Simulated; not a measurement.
## Kick test of a cell of Ti₂O₃

It was relaxed at this level from a cell as deposited in COD.

Level of theory: DFT PBE, scalar-relativistic, plane waves, PAW. Settings: cutoff 420 eV, Γ-centred mesh 12×12×12 on the computed 10-atom cell, Gaussian smearing of 0.10 eV; no spin polarisation.

The cell below (10 atoms, space group R-3c (No. 167)) is relaxed within its symmetry.

```yaml
crystal:
  lattice:
    - [2.55017, 1.47234, 4.66956]
    - [-2.55017, 1.47234, 4.66956]
    - [0.00000, -2.94468, 4.66956]
  atoms:
    - { symbol: Ti, position: [0.34523, 0.34523, 0.34523] }
    - { symbol: Ti, position: [0.15477, 0.15477, 0.15477] }
    - { symbol: Ti, position: [0.65477, 0.65477, 0.65477] }
    - { symbol: Ti, position: [0.84523, 0.84523, 0.84523] }
    - { symbol: O, position: [0.56230, 0.93770, 0.25000] }
    - { symbol: O, position: [0.25000, 0.56230, 0.93770] }
    - { symbol: O, position: [0.93770, 0.25000, 0.56230] }
    - { symbol: O, position: [0.43770, 0.06230, 0.75000] }
    - { symbol: O, position: [0.75000, 0.43770, 0.06230] }
    - { symbol: O, position: [0.06230, 0.75000, 0.43770] }
```

For the test it was strained at random (σ = 1.5 % a component), the atoms were moved at random (σ = 0.15 Å), and all was relaxed again on a coarse 6×6×6 mesh (in the run’s order of axes) with 0.20 eV smearing, with no symmetry imposed.

No Hubbard U is applied to the open shell of Ti.

Question: What happens?

Answer: It returns, within 1 meV/atom of the unmoved cell on that mesh and with the same symmetry when read at 0.1 Å. So it is stable against the distortions that fit this cell and that this random move excites. Modes that don't fit the cell aren't tested.

Wall time of the runs with 10 atoms in the input, where recorded: PBE single point, 3.2 s; PBE cell relaxation (2 runs), 3.4 to 3.7 min each. They ran on one thread of AMD EPYC 9R45 (Zen 5). Launch command: `dft run input.yaml --threads 1 --pin off --max-ram 2560MiB --backend cpu --events-out ev --progress --plain --runs-dir out`. Each time covers all that its run computed. The hosts were shared, so the times are rough. The program was a development build.
